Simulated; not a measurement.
All numbers below come from DFT PBE, scalar-relativistic, plane waves, PAW. Settings: cutoff 420 eV, Γ-centred meshes spaced at most about 0.3 Å⁻¹, and about 0.25 Å⁻¹ or finer for metals (2π included), Gaussian smearing. No spin polarisation.

Temperature and zero-point effects are left out.

Compare these two cells of GeP3, each relaxed at this level.

A.

```
CELL_PARAMETERS angstrom
6.90365 0.00000 0.00000
-3.45183 5.97874 0.00000
0.00000 0.00000 4.10262
ATOMIC_POSITIONS crystal
Ge 0.33333 0.66667 0.77742
Ge 0.66667 0.33333 0.22258
P 0.66788 0.83394 0.11902
P 0.83394 0.66788 0.88098
P 0.16606 0.33212 0.11902
P 0.33212 0.16606 0.88098
P 0.83394 0.16606 0.88098
P 0.16606 0.83394 0.11902
```

B.

```
CELL_PARAMETERS angstrom
3.54708 2.04791 3.37912
-3.54708 2.04791 3.37912
0.00000 -4.09582 3.37912
ATOMIC_POSITIONS crystal
Ge 0.26165 0.26165 0.26165
Ge 0.73835 0.73835 0.73835
P 0.78761 0.26497 0.78761
P 0.78761 0.78761 0.26497
P 0.26497 0.78761 0.78761
P 0.21239 0.73503 0.21239
P 0.73503 0.21239 0.21239
P 0.21239 0.21239 0.73503
```

Question: Which would you expect to be lower, and how large is the difference?

Answer: B is lower, by 125 meV/atom. A has space group P-3m1 (No. 164), 21.2 Å³/atom and no gap on its mesh; B has space group R-3m (No. 166), 18.4 Å³/atom and no gap. Counting P atoms around Ge (those within 1.25 times the shortest such distance or 1.15 times the sum of covalent radii; a plus sign parts nearer from farther groups), A has Ge 3 and B has Ge 3+3. A and B both hold P–P units of three or more atoms. Origin: A, invented; B, reached from a cell as deposited in COD, among other starts. Shaken at random and relaxed again, B came back. Checks on B: no imaginary mode at Γ (other wave vectors untested).

No dispersion correction is applied, so the spacing and binding between layers, chains or molecules are poorly described (P-3m1), and this can change margins and order among such cells. Cells without such a test can be saddle points.
